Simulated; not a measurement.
**Charge transition levels of the Li interstitial in TiO₂, term by term**

Theory: DFT PBE+U, scalar-relativistic, plane waves, PAW. Run with 420 eV cutoff, 2×2×2 k-mesh, shifted by half a step, Gaussian smearing of 0.01 eV, collinear spin in charge 0 alone, U_eff Ti 4.0 eV on d shells.

Host crystal, relaxed:

```xyz
6
Lattice="-1.9090 1.9090 4.8876 1.9090 -1.9090 4.8876 1.9090 1.9090 -4.8876" Properties=species:S:1:pos:R:3 pbc="T T T"
Ti    0.0000    0.0000    0.0000
Ti    0.0000    1.9090    2.4438
O     0.0000    1.9090    4.4506
O     0.0000    0.0000    2.0068
O     0.0000    1.9090    0.4370
O     0.0000    0.0000    7.7683
```

The Li interstitial was set at (0.250, 0.750, 0.500) of the host cell, in a supercell of 30 sites (356 Å³), relaxed at fixed cell in each charge q, from a start with the atoms near it displaced at random. The host's Kohn–Sham gap is 2.62 eV and its static dielectric constant 36.2 (mean). For each charge: the supercell's free energy over the neutral one with q electrons exchanged at the valence band top, F(q) − F(0) + qE_v; the image-charge term; and the term that aligns the potential far from the defect with the host's.

With moments and this functional the run may sit in a state above the lowest one.

| q | F(q) − F(0) + qE_v (eV) | image charge (eV) | alignment (eV) |
| --- | --- | --- | --- |
| +1 | -2.736 | 0.084 | 0.049 |
| 0 | 0.000 | 0.000 | 0.000 |

Question: Add the terms and find the levels between neighbouring charges, ε(q/q′) = [A(q′) − A(q)]/(q − q′), with and without the two corrections.

Answer: A(q): -2.603 eV for +1, 0.000 eV for 0.
| level | corrected (eV over E_v) | uncorrected (eV) |
| --- | --- | --- |
| (+1/0) | 2.60 | 2.74 |

As a check, a point charge in a simple cubic cell of this volume has q²αe²/(2εL) = 0.080 q² eV (e² = 14.40 eV Å, α = 2.837, L = 7.09 Å); the shape of the real cell and the anisotropy of ε can change it somewhat. The term grows as q², so it pushes donor levels down and acceptor levels up. The program doubts the alignment for q = +1, so levels beside it are uncertain by about that term.

Question: Which of these charges is lowest with the Fermi level at the valence band top, at mid-gap and at the conduction band bottom?

Answer: The line A(q) + qE_F that lies lowest gives the charge: +1 at E_F = 0.00 eV, +1 at E_F = 1.31 eV, 0 at E_F = 2.62 eV. Without the alignment that the program doubts, the level (+1/0) would lie at 2.65 eV, outside the gap, so these runs don't decide whether the defect changes charge there. Charges beyond those computed could lie lower near the band edges.

Of the two charges computed, Li⁺ is the lower from the valence band top through mid-gap, as expected of an electropositive interstitial. The Li 2s level lies far above the empty Ti 3d states of anatase, so lithium gives up its valence electron and remains as a closed-shell ion among the oxide ions. The neutral cell is then best read as Li⁺ plus an electron in Ti 3d states, not as a lithium atom.

The (+1/0) level therefore probably reflects the energy of that electron in the host more than any orbital of lithium. Its closeness to the conduction band fits donor behaviour, but doesn't settle whether the electron is band-like or self-trapped as a Ti³⁺ polaron. A more stable localised neutral state would lower the level into the gap, whereas band filling in so small a cell would raise it artificially. The energies alone thus support ionised lithium over most of the gap, but give neither a donor binding energy nor evidence that lithium itself binds the electron.

Wall time of the runs, where recorded: PBE+U single point (30 atoms), 7.2 s on 4 threads of Arm Neoverse V2; PBE+U relaxation (2 runs, 31 atoms), 64 s to 7.4 min each on 4 threads of Arm Neoverse V1. Launch command: `dft run input.yaml --threads 4 --pin off --max-ram 10240MiB --backend cpu --events-out ev --progress --plain --runs-dir out`. The times give a sense of scale, and aren't a controlled comparison. The machines were shared, so the times are rough. The program was a development build.
